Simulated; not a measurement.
Write the native input for the program that does the following.

```yaml
Task: band structure
Functional: r2SCAN
Potentials_or_basis: all-electron LAPW, scalar-relativistic
Cutoff: 408 eV (chosen from the basis error)
Basis_error_allowed: 0.002 eV/atom
k_mesh: 6 × 6 × 6
Occupations: fermi-dirac, width 0.05 eV
Spin: no spin polarisation
```

Crystal: TiO2.

```xyz
12
Lattice="4.8127 0.0000 0.0000 0.0000 4.8719 0.0000 -0.8629 0.0000 4.9666" Properties=species:S:1:pos:R:3 pbc="T T T"
Ti    1.1513    0.2573    1.0586
Ti    3.2300    2.6932    1.4247
Ti    2.7985    4.6146    3.9080
Ti    0.7198    2.1787    3.5419
O    -0.4276    0.8622    4.2293
O     3.9459    3.2981    3.2206
O     4.3774    4.0097    0.7373
O     0.0039    1.5738    1.7460
O     1.7406    3.6911    2.3183
O     2.6406    1.2552    0.1650
O     2.2092    1.1808    2.6483
O     1.3092    3.6167    4.8016
```

The cell comes from a database or a generator and needn't be the stable form of this composition.

The input as run:

input.yaml

```yaml
crystal:
  lattice:
    - [4.8126997814, 0.0, 0.0]
    - [0.0, 4.87188446, 0.0]
    - [-0.8628854487, 0.0, 4.9665942755]
  atoms:
    - { symbol: Ti, position: [0.27743526, 0.05280836, 0.21314827] }
    - { symbol: Ti, position: [0.72256474, 0.55280836, 0.28685173] }
    - { symbol: Ti, position: [0.72256474, 0.94719164, 0.78685173] }
    - { symbol: Ti, position: [0.27743526, 0.44719164, 0.71314827] }
    - { symbol: O, position: [0.06383822, 0.17696552, 0.85155674] }
    - { symbol: O, position: [0.93616178, 0.67696552, 0.64844326] }
    - { symbol: O, position: [0.93616178, 0.82303448, 0.14844326] }
    - { symbol: O, position: [0.06383822, 0.32303448, 0.35155674] }
    - { symbol: O, position: [0.44536099, 0.75763174, 0.46677186] }
    - { symbol: O, position: [0.55463901, 0.25763174, 0.03322814] }
    - { symbol: O, position: [0.55463901, 0.24236826, 0.53322814] }
    - { symbol: O, position: [0.44536099, 0.74236826, 0.96677186] }
kpoints:
  mp_grid: { grid: [6, 6, 6] }
  band_path:
    path:
      - [0.0, 0.0, 0.0]
      - [0.0, 0.0, 0.5]
      - [-0.4309152065, 0.0, 0.5772602652]
      - [-0.5, 0.0, 0.5]
      - [-0.5, 0.5, 0.5]
      - [-0.5690847935, 0.5, 0.4227397348]
      - [-0.5, 0.5, 0.0]
      - [-0.5, 0.0, 0.0]
    npoints: 6
scf:
  occupations: { method: fermi_dirac, width: 0.05 }
hamiltonian:
  xc: r2scan
  pseudopotentials: { kind: all_electron, lapw: { basis_error: 0.002 } }
output:
  forces: true
  stress: true
  eigenvalues: true
```

Potentials or basis: all-electron LAPW, scalar-relativistic.

Launch:

```console
$ dft run input.yaml --threads 8 --pin off --max-ram 24576MiB --backend cpu --events-out ev --progress --plain --runs-dir out
```

Results of the run:

| Item | Value |
| --- | --- |
| Pressure | -1.6 GPa |
| Largest force | 0.124 eV/Å |
| Band gap on the k mesh | 2.66 eV, indirect (least direct gap 2.72 eV) |
| Band gap along the path | 2.66 eV, indirect (least direct gap 2.72 eV) |

It took 37 s on 8 threads of Intel(R) Xeon(R) 6975P-C (Granite Rapids), with other jobs on the host, peak memory 2.5 GiB.
